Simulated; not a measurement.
# AlAgS2 (P3m1) under several functionals

Plane-wave DFT with scalar-relativistic PAW potentials. The same structure was relaxed (cell and atoms, symmetry kept) in separate runs at each level. No spin polarisation.

**Question.** How do the levels PBE, PBEsol, r2SCAN compare?

**Answer.**
| level | cutoff (eV) | k mesh | V (Å³/atom) | a (Å) | c (Å) | gap (eV) | B0 (GPa) |
| --- | --- | --- | --- | --- | --- | --- | --- |
| PBEsol | 420 | 9×9×4 | 17.868 | 3.496 | 6.754 | 1.82 | – |
| r2SCAN | 500 | 9×9×4 | 18.353 | 3.517 | 6.853 | 2.34 | – |
| PBE | 420 | 9×9×4 | 18.687 | 3.542 | 6.880 | 1.73 | 76 |

The usual order of volumes, PBEsol < PBE, holds here (17.868, 18.687 Å³/atom). As a rule PBEsol, built on the gradient expansion of slowly varying densities, lies between LDA and PBE; PBE's stronger gradient term for exchange weakens bonds. r2SCAN lies 1.8 % under PBE in volume. Each gap belongs to its own cell, so it mixes the functional's effect with that of the volume; gaps are the least found on the k mesh or on a band path.

An odd mesh misses points on the zone edge, so a gap read on it can be too wide.

Cost: 10 of the runs behind this (inputs of 4 atoms) took 26 to 81 s of wall time each (median 28 s), on one thread of Arm Neoverse V1 (where recorded). Of these: PBE fixed-volume relaxation (7 runs), 26 to 36 s each; r2SCAN cell relaxation, 81 s. Each time covers all that its run computed. Some hosts were shared, and the program was a development build.
